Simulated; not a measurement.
## Telling polymorphs of Al2ZnS4 apart by Zn-67

The numbers come from a DFT calculation (PBE, plane waves and PAW, scalar-relativistic, 420 eV cutoff). Q(Zn-67) = 122.0 mb, I = 5/2. The cells come from the COD and the Materials Project (computed, not necessarily observed phases), with the atoms as given or relaxed (PBE, cell held). Calculated pressures reach 2 GPa in size in them. Spin–orbit coupling is left out.

**Question.** Rank the structures by their largest Zn-67 |C_Q|, smallest first.
A.
Al2ZnS4
Space group Pnma (No. 62); a = 12.4750, b = 7.2218, c = 5.9105 Å.

```
site  Wyckoff  site symmetry       x       y       z
 Al1       4c            .m.  0.9147  0.7500  0.5895
 Al5       4a             -1  0.0000  0.5000  0.0000
  Zn       4c            .m.  0.7339  0.7500  0.0037
 S13       4c            .m.  0.9139  0.7500  0.2089
 S17       4c            .m.  0.5759  0.7500  0.7319
 S21       8d              1  0.8400  0.5032  0.7599
```
B.
Al2ZnS4
```cif
data_Al2ZnS4
_symmetry_space_group_name_H-M 'Fd-3m:1'
_symmetry_Int_Tables_number 227
_cell_length_a 10.0050
_cell_length_b 10.0050
_cell_length_c 10.0050
_cell_angle_alpha 90.000
_cell_angle_beta 90.000
_cell_angle_gamma 90.000
loop_
_atom_site_label
_atom_site_type_symbol
_atom_site_symmetry_multiplicity
_atom_site_Wyckoff_symbol
_atom_site_fract_x
_atom_site_fract_y
_atom_site_fract_z
Al Al 16 c 0.6250 0.6250 0.1250
Zn Zn 8 b 0.0000 0.0000 0.5000
S S 32 e 0.8656 0.8656 0.3656
```

**Answer.** B (0 MHz), A (0.582 MHz).

Of two timed runs behind this (inputs of 14 to 28 atoms), the shorter took 30 s of wall time and the longer 73 s, on one thread of Arm Neoverse V2 (where recorded). Launch command of the longer: `dft run input.yaml --threads 1 --pin off --max-ram 2560MiB --backend cpu --events-out ev --progress --plain --runs-dir out`. Some hosts were shared, so the times are rough. The program was a development build.
